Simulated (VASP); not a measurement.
Input of a VASP 6.6.1 run:

INCAR

```
SYSTEM = PtS
  PREC = Accurate
  ENCUT = 600
  EDIFF = 1E-7
  ISMEAR = 0
  SIGMA = 0.02
  LREAL = .False.
  LASPH = .True.
  NELM = 60
  ALGO = Normal
  ISIF = 3
  LWAVE = .False.
  LCHARG = .False.
  GGA = CA
  IBRION = 2
  NSW = 90
  EDIFFG = -0.005
```

The input KPOINTS:

```
regular mesh
0
Gamma
  10 10 6
  0 0 0
```

POSCAR

```
PtS
1.0
    3.4944617300      0.0000000000      0.0000000000
    0.0000000000      3.4944617300      0.0000000000
    0.0000000000      0.0000000000      6.1162938900
Pt S
2 2
Direct
    0.5000000000      0.0000000000      0.5000000000
    0.0000000000      0.5000000000      0.0000000000
    0.0000000000      0.0000000000      0.7500000000
    0.0000000000      0.0000000000      0.2500000000
```

Potentials or basis: VASP PAW LDA potentials, release 64 (Pt, S).

Command:

```console
$ cat potpaw_LDA.64/Pt/POTCAR potpaw_LDA.64/S/POTCAR > POTCAR
$ mpirun -np 1 vasp_std > vasp.out
```

(1) Estimate the space group after relaxing (to 0.05 Å).

(2) What does it give for the relaxed cell?

(3) Estimate the relaxed volume.

Answers

(1) P4_2/mmc (No. 131).

(2) a = 3.447 Å, b = 3.447 Å, c = 6.051 Å, α = 90.00°, β = 90.00°, γ = 90.00°.

(3) 17.97 Å³/atom.

Run time: the LDA cell relaxation behind this (4 atoms in its input) took 5.8 min on one MPI rank of Intel Xeon Platinum 8488C (Sapphire Rapids). The host was shared, so the time is rough.
